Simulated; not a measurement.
# BiSe: band structure with LDA+D4

The system is BiSe.

```xyz
2
Lattice="0.0654 3.0760 3.0121 3.0002 0.0561 3.0215 2.9854 3.0705 0.0709" Properties=species:S:1:pos:R:3 pbc="T T T"
Bi    0.0000    0.0000    0.0000
Se    3.0255    3.1012    3.0522
```

The cell isn't the ideal one: cell strained at random at fixed volume.

```
Program             : unnamed code
Task                : band structure
Functional          : LDA
Dispersion          : D4
Potentials or basis : all-electron LAPW, scalar-relativistic
Cutoff              : 204 eV (chosen from the basis error)
Basis error allowed : 0.001 eV/atom
k mesh              : 8 × 8 × 8
Occupations         : gaussian, width 0.05 eV
Spin                : no spin polarisation
```

- Pressure: -1.7 GPa
- Band gap along the path: none (metal or under the smearing width)

Stress tensor (GPa, compression positive):
```
-0.62  0.39  0.85
 0.39 -3.35  0.50
 0.85  0.50 -1.27
```

Levels at the corners of the path, in eV from the Fermi level:
```csv
point,band 27,band 28,band 29,band 30,band 31,band 32,band 33,band 34
X,-11.70,-2.65,-2.57,-1.63,-1.47,-0.49,-0.36,7.59
Γ,-8.79,-3.39,-3.09,-2.87,2.37,2.87,3.06,5.02
Y,-11.84,-2.50,-2.44,-1.40,-1.23,-0.24,-0.12,7.51
```

Run time: 100 s on 1 thread of Intel(R) Xeon(R) Processor @ 2.70GHz, with other jobs on the host, peak memory 0.94 GiB.

Caveat: spin-orbit coupling is left out, which moves the levels of the heavy elements; pairwise dispersion overbinds metals, which lowers pressure and volume; the dispersion damping was fitted for another functional or another form of the correction.
